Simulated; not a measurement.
# Wurtzite CdS, cell of 4 atoms

Aim: the perfect cell at several levels of theory (PBEsol, HSE06 and r²SCAN), as the reference that defects and stacks are counted from.

Method: density functional theory, PAW datasets, plane waves.

### 1 Starting point

4 atoms (2 Cd, 2 S); a = 4.124 Å, b = 4.124 Å, c = 6.711 Å, α = 90.00°, β = 90.00°, γ = 120.00°.

Steps to follow: (2) PBEsol single point at a 7×7×4 mesh, on 1 × NVIDIA GB300 Max-Q with 8 threads of Arm Neoverse-V2; (3) HSE06 single point at a 7×7×4 mesh, on 1 × NVIDIA GB300 Max-Q with 8 threads of Arm Neoverse-V2; (4) r²SCAN single point at a 7×7×4 mesh, on 1 × NVIDIA GB300 Max-Q with 8 threads of Arm Neoverse-V2.

### 2 PBEsol on the given atoms

in.yaml reads:

```yaml
crystal:
  lattice:
    - [4.123501, 0.000000, 0.000000]
    - [-2.061751, 3.571057, 0.000000]
    - [0.000000, 0.000000, 6.710628]
  atoms:
    - { symbol: Cd, position: [0.666667, 0.333333, 0.499795] }
    - { symbol: Cd, position: [0.333333, 0.666667, 0.999795] }
    - { symbol: S, position: [0.333333, 0.666667, 0.376205] }
    - { symbol: S, position: [0.666667, 0.333333, 0.876205] }
kpoints:
  mp_grid: { grid: [7, 7, 4] }
  band_path: { path: [VBM, CBM], npoints: 2 }
hamiltonian:
  xc: pbesol
scf:
  occupations: { method: fermi_dirac, width: 0.01 }
output:
  forces: true
  eigenvalues: true
  stress: true
  populations: true
```

Started as:

```
> dft run in.yaml --threads 8 --pin off --max-ram 118750MiB --runs-dir r --events-out ev --progress --plain --backend cuda --devices 0,
```

### 3 Single point with HSE06

Edit in.yaml of step 2 so:

```diff
@@ -14,3 +14,3 @@
 hamiltonian:
-  xc: pbesol
+  xc: hse06
 scf:
@@ -20,3 +20,2 @@
   eigenvalues: true
-  stress: true
   populations: true
```

### 4 r²SCAN on the same atoms

Edit in.yaml of step 3 so:

```diff
@@ -14,3 +14,3 @@
 hamiltonian:
-  xc: hse06
+  xc: r2scan
 scf:
```

Q: Predict the outcome of this session. Wanted: for each run, top filled to lowest empty; gap over the zone; energy; pressure.

The runs gave:

```
 level         time  top filled to lowest empty (eV)  gap over the zone (eV)  energy (eV/atom)  pressure (GPa)
PBEsol  2.2 s (GPU)                             1.09                    1.09        -4535.1130            0.00
 HSE06   67 s (GPU)                             2.26                    2.26        -4581.0952               -
r²SCAN  2.5 s (GPU)                             1.70                    1.70        -4587.8041               -
```

**In words.** At the same k points, PBEsol gives a spacing 1.17 eV smaller and r²SCAN gives a spacing 0.56 eV smaller than the 2.26 eV of HSE06. A measured gap of Cd2S2 is 2.5809 eV (quoted in “Isotope dependence of band-gap energy”, 2008, arxiv:0807.2152); the PBEsol 1.09 eV misses it by -57.7 %. So large a miss can be the level of theory's own, or it may mean another phase, state or a wrong row. 2 values of this kind are on record in papers (2.44 to 2.5809 eV); this one was drawn at random among those near their median, those with a stated uncertainty first. Other levels miss it by -12 % (HSE06), -34 % (r²SCAN). The calculated gaps hold no lattice vibrations or excitons. The price of HSE06 is about 30 times the time of PBEsol here.

**Sources of the measured values.**

“Isotope dependence of band-gap energy”, 2008, arxiv:0807.2152 quotes, for a bulk crystal of Cd2S2: band gap 2.5809 ± 0.0002 eV.
